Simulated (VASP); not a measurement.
# AlP (F-43m) in VASP: notebook, part 2 of 2

VASP 6.6.1.

### 3 Band structure, HSE03

Input file POSCAR:

```
AlP
1.0
    0.0000000000      2.7255000000      2.7255000000
    2.7255000000      0.0000000000      2.7255000000
    2.7255000000      2.7255000000      0.0000000000
P Al
1 1
Direct
    0.7500000000      0.7500000000      0.7500000000
    0.0000000000      0.0000000000      0.0000000000
```

Input file INCAR.step1:

```
PREC = Accurate
ENCUT = 520
EDIFF = 1E-5
ISMEAR = 0
SIGMA = 0.02
LREAL = False
LASPH = True
NELM = 80
ALGO = Normal
ISIF = 2
LWAVE = True
LCHARG = False
NBANDS = 11
GGA = PE
KPAR = 4
```

Input file INCAR.step2:

```
PREC = Accurate
ENCUT = 520
EDIFF = 1E-7
ISMEAR = 0
SIGMA = 0.02
LREAL = False
LASPH = True
NELM = 80
ALGO = Normal
ISIF = 2
LWAVE = False
LCHARG = False
GGA = PE
LHFCALC = True
HFSCREEN = 0.3
PRECFOCK = Fast
NBANDS = 11
ISTART = 1
KPAR = 4
```

Input file KPOINTS:

```
Automatic mesh
0
Gamma
  6 6 6
```

Input file KPOINTS_OPT:

```
path GXWKGLUWLK,UX
10
line-mode
reciprocal
 0.0000000000  0.0000000000  0.0000000000  G
 0.5000000000  0.0000000000  0.5000000000  X

 0.5000000000  0.0000000000  0.5000000000  X
 0.5000000000  0.2500000000  0.7500000000  W

 0.5000000000  0.2500000000  0.7500000000  W
 0.3750000000  0.3750000000  0.7500000000  K

 0.3750000000  0.3750000000  0.7500000000  K
 0.0000000000  0.0000000000  0.0000000000  G

 0.0000000000  0.0000000000  0.0000000000  G
 0.5000000000  0.5000000000  0.5000000000  L

 0.5000000000  0.5000000000  0.5000000000  L
 0.6250000000  0.2500000000  0.6250000000  U

 0.6250000000  0.2500000000  0.6250000000  U
 0.5000000000  0.2500000000  0.7500000000  W

 0.5000000000  0.2500000000  0.7500000000  W
 0.5000000000  0.5000000000  0.5000000000  L

 0.5000000000  0.5000000000  0.5000000000  L
 0.3750000000  0.3750000000  0.7500000000  K

 0.6250000000  0.2500000000  0.6250000000  U
 0.5000000000  0.0000000000  0.5000000000  X
```

Potentials or basis: VASP PAW PBE potentials, release 64 (P, Al).

Launch:

```console
> cat potpaw_PBE.64/P/POTCAR potpaw_PBE.64/Al/POTCAR > POTCAR
> cp INCAR.step1 INCAR
> mpirun -np 4 vasp_std > vasp.out
> cp INCAR.step2 INCAR
> mpirun -np 4 vasp_std > vasp.out
```

OUTCAR:

```text
PREC = Accurate
   ENCUT = 520
   EDIFF = 1E-7
   ISMEAR = 0
   LREAL = False
   LASPH = True
   NELM = 80
   ISIF = 2
   GGA = PE
   LHFCALC = True
   HFSCREEN = 0.3
   PRECFOCK = Fast
   ISTART = 1

 ion  position               nearest neighbor table
   1  0.750  0.750  0.750-   2 2.36   2 2.36   2 2.36   2 2.36
   2  0.000  0.000  0.000-   1 2.36   1 2.36   1 2.36   1 2.36

  LATTYP: Found a face centered cubic cell.
 ALAT       =     5.4510000000

  Lattice vectors:

 A1 = (   0.0000000000,   2.7255000000,   2.7255000000)
 A2 = (   2.7255000000,   0.0000000000,   2.7255000000)
 A3 = (   2.7255000000,   2.7255000000,   0.0000000000)

Analysis of symmetry for initial positions (statically):
=====================================================================
 Subroutine PRICEL returns:
 Original cell was already a primitive cell.

 Routine SETGRP: Setting up the symmetry group for a
 face centered cubic supercell.

 Subroutine GETGRP returns: Found 24 space group operations
 (whereof 24 operations were pure point group operations)
 out of a pool of 48 trial point group operations.
[... 172 lines left out ...]
  band No.  band energies     occupation
      1      -8.4455      2.00000
      2       4.2537      2.00000
      3       4.2537      2.00000
      4       4.2537      2.00000
      5       8.3358      0.00000
      6       9.5487      0.00000
      7       9.5487      0.00000
      8       9.5487      0.00000
      9      14.0464      0.00000
     10      14.0464      0.00000
     11      15.4430      0.00000
[... 197 lines left out ...]
 k-point    16 :      -0.3333    0.5000    0.1667
  band No.  band energies     occupation
      1      -5.8000      2.00000
      2      -1.2507      2.00000
      3       1.1030      2.00000
      4       1.3834      2.00000
      5       8.1663      0.00000
      6       9.2611      0.00000
      7      12.8361      0.00000
      8      13.2105      0.00000
      9      16.6911      0.00000
     10      17.4259      0.00000
     11      18.7315      0.00000

------------------------ aborting loop because EDIFF is reached ----------------------------------------

  FORCE on cell =-STRESS in cart. coord.  units (eV):
  Direction    XX          YY          ZZ          XY          YZ          ZX
  --------------------------------------------------------------------------------------
  -------------------------------------------------------------------------------------
  Total        0.3118279      0.3118279      0.3118279      0.0000000      0.0000000      0.0000000
  in kB       12.3383478     12.3383478     12.3383478      0.0000000      0.0000000      0.0000000
  external PRESSURE =      12.3383478 kB  Pullay stress =       0.0000000 kB

 VOLUME and BASIS-vectors are now :
 -----------------------------------------------------------------------------
  energy-cutoff  :      520.00
  volume of cell :       40.49
      direct lattice vectors                 reciprocal lattice vectors
     0.000000000  2.725500000  2.725500000    -0.183452578  0.183452578  0.183452578
     2.725500000  0.000000000  2.725500000     0.183452578 -0.183452578  0.183452578
     2.725500000  2.725500000  0.000000000     0.183452578  0.183452578 -0.183452578

 POSITION                                       TOTAL-FORCE (eV/Angst)
 -----------------------------------------------------------------------------------
      4.08825      4.08825      4.08825         0.000000      0.000000      0.000000
      0.00000      0.00000      0.00000        -0.000000     -0.000000     -0.000000
 -----------------------------------------------------------------------------------
    total drift:                                0.000000      0.000000      0.000000

  FREE ENERGIE OF THE ION-ELECTRON SYSTEM (eV)
  ---------------------------------------------------
  free  energy   TOTEN  =       -11.6775882954 eV

  energy  without entropy=      -11.6775882954  energy(sigma->0) =      -11.67758830
```

OUTCAR.step1:

```text
PREC = Accurate
   ENCUT = 520
   EDIFF = 1E-5
   ISMEAR = 0
   LREAL = False
[... 437 lines left out ...]
      4.08825      4.08825      4.08825        -0.000000      0.000000     -0.000000
      0.00000      0.00000      0.00000         0.000000     -0.000000      0.000000
 -----------------------------------------------------------------------------------
    total drift:                                0.000000      0.000000      0.000000

  FREE ENERGIE OF THE ION-ELECTRON SYSTEM (eV)
  ---------------------------------------------------
  free  energy   TOTEN  =       -10.3591337552 eV

  energy  without entropy=      -10.3591337552  energy(sigma->0) =      -10.35913376
```

OSZICAR.step1:

```text
N       E                     dE             d eps       ncg     rms          rms(c)
DAV:   1     0.121503317652E+02    0.12150E+02   -0.31567E+03   352   0.554E+02
DAV:   2    -0.980680729550E+01   -0.21957E+02   -0.21368E+02   443   0.908E+01
DAV:   3    -0.107063489999E+02   -0.89954E+00   -0.89706E+00   443   0.177E+01
DAV:   4    -0.107141717652E+02   -0.78228E-02   -0.78221E-02   433   0.205E+00
DAV:   5    -0.107142940947E+02   -0.12233E-03   -0.12233E-03   443   0.244E-01    0.454E+00
DAV:   6    -0.104029488833E+02    0.31135E+00   -0.61756E-01   394   0.293E+00    0.290E+00
DAV:   7    -0.103585947902E+02    0.44354E-01   -0.22481E-01   412   0.193E+00    0.146E+00
DAV:   8    -0.103590609184E+02   -0.46613E-03   -0.15582E-02   397   0.610E-01    0.237E-01
DAV:   9    -0.103589703248E+02    0.90594E-04   -0.74033E-04   425   0.150E-01    0.951E-02
DAV:  10    -0.103591301915E+02   -0.15987E-03   -0.23970E-04   385   0.819E-02    0.111E-02
DAV:  11    -0.103591337552E+02   -0.35637E-05   -0.24028E-05   423   0.221E-02
   1 F= -.10359134E+02 E0= -.10359134E+02  d E =-.252842E-20
```

Wall time 3.6 min (4 MPI ranks of Intel Xeon Platinum 8488C (Sapphire Rapids), shared host); peak memory 0.33 GiB.

Results:

```
Free energy             : -11.6776 eV
Pressure                : 1.2 GPa
Band gap on the k mesh  : 2.09 eV, indirect (least direct gap 4.08 eV)
Band gap along the path : 2.09 eV, indirect (least direct gap 4.08 eV)
```

Levels at the corners of the path, in eV from the valence-band top:
| point | band 2 | band 3 | band 4 | band 5 | band 6 | band 7 |
| --- | --- | --- | --- | --- | --- | --- |
| Γ | 0.00 | 0.00 | 0.00 | 4.08 | 5.29 | 5.29 |
| X | -5.80 | -2.30 | -2.30 | 2.09 | 3.05 | 12.27 |
| X | -5.80 | -2.30 | -2.30 | 2.09 | 3.05 | 12.27 |
| W | -5.37 | -3.44 | -3.02 | 4.97 | 6.84 | 6.88 |
| W | -5.37 | -3.44 | -3.02 | 4.97 | 6.84 | 6.88 |
| K | -5.48 | -3.70 | -1.89 | 3.00 | 5.85 | 9.46 |
| K | -5.48 | -3.70 | -1.89 | 3.00 | 5.85 | 9.46 |
| Γ | 0.00 | 0.00 | 0.00 | 4.08 | 5.29 | 5.29 |
| Γ | 0.00 | 0.00 | 0.00 | 4.08 | 5.29 | 5.29 |
| L | -6.04 | -0.84 | -0.84 | 3.48 | 5.55 | 5.55 |
| L | -6.04 | -0.84 | -0.84 | 3.48 | 5.55 | 5.55 |
| U | -5.48 | -3.70 | -1.89 | 3.00 | 5.85 | 9.46 |
| U | -5.48 | -3.70 | -1.89 | 3.00 | 5.85 | 9.46 |
| W | -5.37 | -3.44 | -3.02 | 4.97 | 6.84 | 6.88 |
| W | -5.37 | -3.44 | -3.02 | 4.97 | 6.84 | 6.88 |
| L | -6.04 | -0.84 | -0.84 | 3.48 | 5.55 | 5.55 |
| L | -6.04 | -0.84 | -0.84 | 3.48 | 5.55 | 5.55 |
| K | -5.48 | -3.70 | -1.89 | 3.00 | 5.85 | 9.46 |
| U | -5.48 | -3.70 | -1.89 | 3.00 | 5.85 | 9.46 |
| X | -5.80 | -2.30 | -2.30 | 2.09 | 3.05 | 12.27 |

Caveat: the PAW data sets were made with another functional, which shifts forces and pressure a little.

### 4 The reference run

An earlier run on the cell as given: functional PBE; potentials or basis VASP PAW PBE potentials, release 64 (P, Al); cutoff 520 eV; k mesh 8 × 8 × 8; occupations fermi-dirac, width 0.05 eV; no spin polarisation.

* Pressure: 2.6 GPa
* Band gap on the k mesh: 1.57 eV, indirect (least direct gap 3.35 eV)

### 5 The runs side by side

```tsv
task	level	k mesh	smearing	ladder	grid for exact exchange (PRECFOCK)	screening parameter	gap on the mesh (eV)	pressure (GPa)
band structure	HSE06	6 × 6 × 6	gaussian 0.02 eV	free	Fast	0.2 1/A	2.28	1.0
band structure	HSE03	6 × 6 × 6	gaussian 0.02 eV	free	Fast	-	2.09	1.2
single point	PBE	8 × 8 × 8	fermi-dirac 0.05 eV	-	-	-	1.57	2.6
```

Alike in all rows: potentials or basis VASP PAW PBE potentials, release 64 (P, Al); no spin polarisation; cell as given; cutoff (eV) 520.

On the cell as given the gap runs from 1.57 eV (PBE) to 2.28 eV (HSE06); the meshes differ, which moves gaps too. The pressure there spans 1.0 GPa (HSE06) to 2.6 GPa (PBE); a positive pressure means that this level wants a larger cell, a negative one a smaller.

Caveats: the PAW data sets were made with another functional, which shifts forces and pressure a little (some runs).

Total energies depend on the potentials used, so only differences within one code and one set of settings carry meaning.

### 6 Against experiment

Step 2. Against the measured gap of AlP, 2.505 eV (indirect; 4.2 K; a printed reference work, data compilation), the calculated 2.28 eV is off by -0.23 eV. The value is that of HSE06, without temperature or zero-point motion.

Step 3. Against the measured gap of AlP, 2.505 eV (indirect; 4.2 K; a printed reference work, data compilation), the calculated 2.09 eV is off by -0.42 eV. The value is that of HSE03, without temperature or zero-point motion.
